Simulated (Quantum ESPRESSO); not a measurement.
# TiP: equation of state with PBE

Crystal: TiP.

```
CELL_PARAMETERS angstrom
4.23391 0.00000 0.00000
-2.11696 3.66667 0.00000
0.00000 0.00000 4.87092
ATOMIC_POSITIONS crystal
Ti 0.33333 0.66667 0.25000
Ti 0.66667 0.33333 0.75000
P 0.66667 0.33333 0.25000
P 0.33333 0.66667 0.75000
```

The cell comes from a database or a generator and needn't be the stable form of this composition.

- Program: Quantum ESPRESSO 7.5
- Task: equation of state
- Functional: PBE
- Potentials or basis: SSSP 1.3 efficiency PBE
- Cutoff: 748 eV
- Density cutoff: 5987 eV
- k mesh: 7 × 7 × 6
- Occupations: fermi-dirac, width 0.05 eV
- Spin: no spin polarisation

- Equilibrium volume: 18.92 Å³/atom
- Bulk modulus at fixed shape and positions: 105 GPa
- Pressure derivative of the bulk modulus: 4.0

Energy against volume, from the lowest point:
| volume (Å³/atom) | energy (meV/atom) |
| --- | --- |
| 17.770 | 25.34 |
| 18.148 | 11.00 |
| 18.526 | 2.75 |
| 18.905 | 0.00 |
| 19.283 | 2.23 |
| 19.661 | 8.97 |
| 20.039 | 19.78 |

All runs of the series together: 5 min on 1 thread of Intel(R) Xeon(R) 6975P-C (Granite Rapids), with other jobs on the host.

Caveat: the cell was scaled at fixed shape and fractional positions, which overstates the stiffness of a crystal with free parameters, most of all of layers and chains.
